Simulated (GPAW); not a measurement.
Set up this calculation in GPAW 26.7.0, as an ASE script.

```
Task                : relaxation of cell and atoms
Functional          : PBE
Potentials or basis : GPAW PAW data sets (gpaw-data 1.2.1)
Cutoff              : 600 eV
Basis               : pw
k mesh              : 11 × 11 × 11
Occupations         : fermi-dirac, width 0.05 eV
Spin                : no spin polarisation
Target pressure     : 20 GPa
Maxiter             : 150
Optimizer           : BFGS
Fmax                : 0.02 eV/Å
Max steps           : 60
Target pressure     : 20 GPa
Convergence         : density=1e-05 forces=0.0001
```

The system is Ta.

```
Ta
1.0
    -1.65128    1.65128    1.65128
     1.65128   -1.65128    1.65128
     1.65128    1.65128   -1.65128
Ta
1
Direct
  0.00000 0.00000 0.00000
```

The input as run:

run.py

```python
from ase import Atoms
from ase.filters import FrechetCellFilter
from ase.io import write
from ase.optimize import BFGS
from ase.units import GPa
from gpaw import GPAW, PW

atoms = Atoms(['Ta'],
              cell=[[-1.65128, 1.65128, 1.65128],
                    [1.65128, -1.65128, 1.65128],
                    [1.65128, 1.65128, -1.65128]],
              scaled_positions=[[0.0, 0.0, 0.0]],
              pbc=True)

calc = GPAW(mode=PW(600),
            xc='PBE',
            kpts={'size': (11, 11, 11), 'gamma': True},
            occupations={'name': 'fermi-dirac', 'width': 0.05},
            nbands=15,
            convergence={'density': 1e-05, 'forces': 0.0001},
            maxiter=150,
            txt='gpaw.txt')
atoms.calc = calc
opt = BFGS(FrechetCellFilter(atoms, scalar_pressure=20 * GPa), trajectory='relax.traj', logfile='-')
done = opt.run(fmax=0.02, steps=60)
calc.write('gs.gpw')
write('result.traj', atoms)
print('Converged:', done)
print('Cell:', atoms.cell.cellpar().round(4))
print('Volume:', round(atoms.get_volume(), 4))
print(atoms.get_scaled_positions().round(5))
```

Potentials or basis: GPAW PAW data sets (gpaw-data 1.2.1), pw.

The run is started by

```console
$ OMP_NUM_THREADS=1 python run.py
```

It gave:

```json
{
 "Relaxed volume": "16.77 Å³/atom",
 "Relaxed cell": "a = 2.793 Å, b = 2.793 Å, c = 2.793 Å, α = 109.47°, β = 109.47°, γ = 109.47°",
 "Space group after relaxing (to 0.05 Å)": "Im-3m (No. 229)",
 "Energy change on relaxing (the enthalpy is what falls)": "+82.9 meV/atom",
 "Ionic steps": "4",
 "Pressure after relaxing": "20.0 GPa",
 "Band gap on the k mesh": "none (metal or under the smearing width)"
}
```

Caveat: the real-space grid changes only in steps as the cell moves.

It took 28 s on 1 thread of Intel(R) Xeon(R) Platinum 8488C (Sapphire Rapids) (shared host), peak memory 0.16 GiB.
